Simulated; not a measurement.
**Settings and field gradients in Rb2LiGaF6**

Cell: a structure deposited in the COD.

```cif
data_Rb2LiGaF6
_symmetry_space_group_name_H-M 'R-3m:H'
_symmetry_Int_Tables_number 166
_cell_length_a 5.8630
_cell_length_b 5.8630
_cell_length_c 28.5630
_cell_angle_alpha 90.000
_cell_angle_beta 90.000
_cell_angle_gamma 120.000
loop_
_atom_site_label
_atom_site_type_symbol
_atom_site_symmetry_multiplicity
_atom_site_Wyckoff_symbol
_atom_site_fract_x
_atom_site_fract_y
_atom_site_fract_z
Rb1 Rb 6 c 0.0000 0.0000 0.1274
Rb3 Rb 6 c 0.0000 0.0000 0.2822
Li Li 6 c 0.0000 0.0000 0.4016
Ga7 Ga 3 a 0.0000 0.0000 0.0000
Ga8 Ga 3 b 0.0000 0.0000 0.5000
F9 F 18 h 0.1474 0.8526 0.4600
F15 F 18 h 0.1788 0.8212 0.6290
```

One atom of each set is listed; the run and its k-mesh use a cell of 20 atoms with edges of 10.10, 10.10, 10.10 Å.

Reference run. Level of theory: DFT, PBE, plane waves and PAW, scalar-relativistic, 420 eV cutoff, Γ-centred 5×5×5 k-points, Fermi–Dirac smearing 0.02 eV.

It gives V_zz (10²¹ V/m²) F15 9.61 (η 0.01), Ga8 -1.71 (η 0.00), Rb1 0.87 (η 0.00), among others. Each of these runs changes the input as listed (caps on SCF iterations aside):

A. scf.occupations.width: 0.02 → 0.005
B. kpoints.mp_grid.grid: [5, 5, 5] → [2, 2, 2]; scf.occupations.method: fermi_dirac → gaussian; scf.occupations.width: 0.02 → 0.01

**Question.** How does each run end, and how far do the gradients move?

**Answer.** 

```json
{"run": "A", "F15 V_zz (η)": "9.61 (0.01)", "Ga8 V_zz (η)": "-1.71 (0.00)", "Rb1 V_zz (η)": "0.87 (0.00)", "largest change of a gradient tensor, all atoms": "0.00", "note": "converged"}
{"run": "B", "F15 V_zz (η)": "9.61 (0.01)", "Ga8 V_zz (η)": "-1.70 (0.00)", "Rb1 V_zz (η)": "0.95 (0.00)", "largest change of a gradient tensor, all atoms": "0.08", "note": "converged; mesh coarser than the reference's"}
```

Run B moves them most, on Rb1 (V_zz from 0.87 to 0.95).

In run B the shift comes from kpoints.mp_grid.grid: the other keys steer the path to self-consistency or leave the density as it is (the gap is far wider than the smearing).

On the reference run: The largest force is 0.6 eV/Å, so the atoms aren't at the calculated equilibrium and relaxing them would move these values. Without spin–orbit coupling (the program notes it for Rb) the gradients can shift by some per cent, and by up to a factor of two, as the program warns.

Run times: 3 timed runs behind this (inputs of 20 atoms) took 10 to 44 s of wall time each, on one thread of Arm Neoverse V2. Launch command: `dft run input.yaml --threads 1 --pin off --max-ram 3072MiB --backend cpu --events-out ev --progress --plain --runs-dir out`. The hosts were shared, and the program was a development build.
